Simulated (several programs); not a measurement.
## Many methods on one cell: GeI₂ (P-3m1)

A 3-atom cell of GeI₂ started from a crystallographic database, relaxed with r2SCAN+rVV10 in the unnamed code, was computed with several methods. It is trigonal, P-3m1 (No. 164); conventional cell a = 4.224 Å, c = 6.883 Å, 35.46 Å³ an atom. Ge is surrounded by 6 I at 3.00 Å; I is surrounded by 3 Ge at 3.00 Å. The values are computed, spin-unpolarised, and not measurements.

Space group P-3m1 (No. 164). a = 4.224 Å, b = 4.224 Å, c = 6.883 Å, α = 90.00°, β = 90.00°, γ = 120.00°
```json
{"atom": "Ge", "site": "1a", "symmetry": "-3m.", "x": "0.0000", "y": "0.0000", "z": "0.0000"}
{"atom": "I", "site": "2d", "symmetry": "3m.", "x": "0.3333", "y": "0.6667", "z": "0.2537"}
```

Gaps and times are for a single point on this cell; volume and bulk modulus come from each method's own relaxation or energy curve at fixed shape, which is too stiff where a cell has free coordinates or axes. Times are rough, from shared hosts (Arm Neoverse N1), and each method has its own mesh and cell size. A double dagger marks a value from a curve with shape and coordinates held. A star marks a curve whose lowest point is an end point. PM6 (MOPAC), PM7 (MOPAC), GFN1-xTB (tblite), GFN2-xTB (tblite) treat a cluster of cells at its zone centre, which samples few k points: where these miss a band edge, the gap comes out too large for that reason alone. Gaps from k meshes are read at a limited set of points (mesh, symmetry points, PBE's band edges), so each method's own least gap may be somewhat smaller. xTB and the PM methods were fitted mostly to molecules, and can miss a solid's gap by electronvolts. Minimal bases can be far off for gaps. Times of the plane-wave ladder aren't listed, since it ran on unlike processors and cards. Curves at held shape can't give the bulk modulus of a layered or molecular crystal, so none is listed. GLLB-SC's gap includes the derivative discontinuity. G0W0 is at finite bands, cutoff and mesh. d marks a direct gap, i an indirect one (no mark: not told apart), a dash a value that wasn't computed or didn't pass its checks.

```tsv
method	kind	gap (eV)	own volume (Å³/atom)	bulk modulus (GPa)	atoms computed	processor time
PBE-D3(BJ)	semilocal	–	35.13	–	3	–
r2SCAN+rVV10	semilocal	–	35.46	–	3	–
PBE-D4	semilocal	–	34.95	–	3	–
light PBE (260 eV and a coarse mesh)	light plane-wave	1.91 i	–	–	3	3 s
GFN1-xTB (tblite)	tight binding	1.08	34.00‡	–	cluster	–
GFN2-xTB (tblite)	tight binding	2.88	38.71*‡	–	cluster	–
LDA	semilocal	1.81 i	–	–	3	–
PBE/SZV (CP2K)	small basis	2.59 d	–	–	3	–
PM7 (MOPAC)	semi-empirical	6.74	35.70‡	–	cluster	–
PM6 (MOPAC)	semi-empirical	4.95	–	–	cluster	–
PBE/DZVP (CP2K)	small basis	1.95 i	37.64‡	–	3	–
PBE/single zeta (GPAW)	small basis	1.85 d	–	–	3	–
PBE	semilocal	1.92 i	–	–	3	–
PBE+SOC	semilocal	1.79 d	–	–	3	–
GLLB-SC (GPAW)	model potential	3.06	–	–	3	–
r2SCAN	semilocal	2.22 i	–	–	3	–
HSE06	hybrid	2.58 i	–	–	3	–
PBE0	hybrid	3.22 i	–	–	3	–
DDH-PBE0	hybrid	2.57 i	–	–	3	–
G0W0@PBE (220 eV screening cutoff)	many-body	2.71	–	–	3	–
```

Against HSE06 (2.58 eV) and with closed or daggered gaps left aside, the nearest gap at the points sampled is that of PBE/SZV (CP2K) (+0.01 eV) and the farthest that of PM7 (MOPAC) (+4.16 eV). HSE06 is only a yardstick of convenience, and nearness to it can be luck.

Only the rows marked +SOC include spin-orbit coupling.
